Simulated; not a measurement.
# Sr₂Bi₂O₅: field gradients at two levels of theory

Cell: a Materials Project structure (computed, not necessarily an observed phase).

Space group P2_1/m (No. 11); a = 7.4060, b = 6.2075, c = 7.6769 Å, β = 104.59°.

```csv
site,Wyckoff,site symmetry,x,y,z
Sr1,2e,m,0.6049,0.2500,0.6493
Sr3,2e,m,0.6313,0.2500,0.1576
Bi5,2e,m,0.1130,0.2500,0.5363
Bi7,2e,m,0.1292,0.2500,0.0240
O9,2e,m,0.9897,0.7500,0.7495
O10,4f,1,0.3118,0.4905,0.5717
O15,4f,1,0.3262,0.0094,0.0905
```

One atom of each set is listed.

First run. The numbers come from a DFT calculation (PBE, plane waves and PAW, scalar-relativistic, 420 eV cutoff, Γ-centred 3×4×3 k-points, Fermi–Dirac smearing 0.02 eV).

```csv
site,V_zz (10²¹ V/m²),η
Sr1,7.60,0.41
Sr3,2.11,0.47
Bi5,-44.9,0.59
Bi7,-46.1,0.65
O9,9.02,0.31
O10,7.44,0.17
O15,7.69,0.16
```

Second run. The same atoms and settings, except that the functional is r2SCAN and the cutoff is 500 eV.

(1) What does the second run give?

## Answers

(1) 

| site | V_zz | η | change of V_zz |
| --- | --- | --- | --- |
| Sr1 | 7.98 | 0.42 | +0.38 |
| Sr3 | 2.32 | 0.44 | +0.21 |
| Bi5 | -49.1 | 0.57 | -4.16 |
| Bi7 | -50.2 | 0.63 | -4.10 |
| O9 | 9.15 | 0.32 | +0.13 |
| O10 | 7.75 | 0.19 | +0.31 |
| O15 | 7.99 | 0.17 | +0.30 |

The largest change of V_zz is on Bi5, from -44.9 to -49.1. In per cent, |V_zz| changes by +5 to +10 on Sr, +9 on Bi, +1 to +4 on O (all sites that start above 0.5).

Spin–orbit coupling is left out, which by the program's warning shifts gradients at and beside heavy atoms such as Bi by some per cent, and by up to a factor of two.
For the second run: The largest force is 0.4 eV/Å, so the atoms aren't at the calculated equilibrium and relaxing them would move these values.

Run times: of two timed runs behind this (inputs of 18 atoms), the shorter took 68 s of wall time and the longer 2.4 min, on one thread of Arm Neoverse V2. Launch command: `dft run input.yaml --threads 1 --pin off --max-ram 2560MiB --backend cpu --events-out ev --progress --plain --runs-dir out`. The hosts were shared, and the program was a development build.
